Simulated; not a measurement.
## Does relaxation matter for the field gradients of PbSeO4?

Start: an entry of the Crystallography Open Database (COD), atoms as given.

```cif
data_PbSeO4
_symmetry_space_group_name_H-M 'P2_1/c'
_symmetry_Int_Tables_number 14
_cell_length_a 6.9540
_cell_length_b 7.4070
_cell_length_c 8.7703
_cell_angle_alpha 90.000
_cell_angle_beta 127.406
_cell_angle_gamma 90.000
loop_
_atom_site_label
_atom_site_type_symbol
_atom_site_symmetry_multiplicity
_atom_site_Wyckoff_symbol
_atom_site_fract_x
_atom_site_fract_y
_atom_site_fract_z
Pb Pb 4 e 0.1859 0.1493 0.7840
Se Se 4 e 0.6860 0.1636 0.8041
O9 O 4 e 0.8093 0.0057 0.7603
O13 O 4 e 0.8662 0.3396 0.8804
O17 O 4 e 0.6599 0.1102 0.9748
O21 O 4 e 0.4075 0.2083 0.6194
```

One atom of each set is listed.

Computed with an electronic-structure code: DFT, PBE, plane waves and PAW, scalar-relativistic, 420 eV cutoff, Γ-centred 5×4×4 k-points, Fermi–Dirac smearing 0.02 eV.

The largest force at the start is 1.3 eV/Å. Relaxing the ions at fixed cell moves them by 0.038 Å at most (atom 23, O) and 0.026 Å rms.

| site | moved (Å) | first shell before | first shell after | V_zz before (10²¹ V/m²) | η before |
| --- | --- | --- | --- | --- | --- |
| Pb | 0.019 | 8 O at 2.56–2.81 Å; also 1 O at 3.15 Å | 8 O at 2.57–2.78 Å; also 1 O at 3.16 Å | 4.79 | 0.40 |
| Se | 0.010 | 4 O at 1.63–1.66 Å | 4 O at 1.66–1.68 Å | 1.80 | 0.66 |
| O9 | 0.023 | 1 Se at 1.63 Å | 1 Se at 1.66 Å | 16.50 | 0.14 |
| O13 | 0.032 | 1 Se at 1.64 Å | 1 Se at 1.67 Å | 15.99 | 0.20 |
| O17 | 0.027 | 1 Se at 1.66 Å | 1 Se at 1.68 Å | 16.01 | 0.15 |
| O21 | 0.038 | 1 Se at 1.63 Å | 1 Se at 1.66 Å | 16.41 | 0.18 |

Q: How do the gradients change?

A: 

```csv
site,V_zz after,η after,change of V_zz
Pb,4.35,0.33,-0.44
Se,-1.19,1.00,–
O9,17.49,0.14,+0.99
O13,16.90,0.20,+0.91
O17,16.62,0.14,+0.61
O21,17.31,0.17,+0.90
```

The largest change of V_zz along a kept axis is on O9, from 16.50 to 17.49. In per cent, |V_zz| changes by -9 on Pb, +4 to +6 on O (all sites that start above 0.5, bar those whose gradient vanishes or changes sign or whose main axis turns by over 40°). On Se the largest principal value lies along another axis in the second run, so the two V_zz can't be compared directly.

Spin–orbit coupling is left out, which by the program's warning shifts gradients at and beside heavy atoms such as Pb by some per cent, and by up to a factor of two.

Run times: of two timed runs behind this (inputs of 24 atoms), the shorter needed 35 s of wall time and the longer 1.7 min, on 4 threads of Arm Neoverse V2. Launch command: `dft run input.yaml --threads 4 --pin off --max-ram 8192MiB --backend cpu --events-out ev --progress --plain --runs-dir out`. The hosts were shared, so the times are rough. The program was a development build.
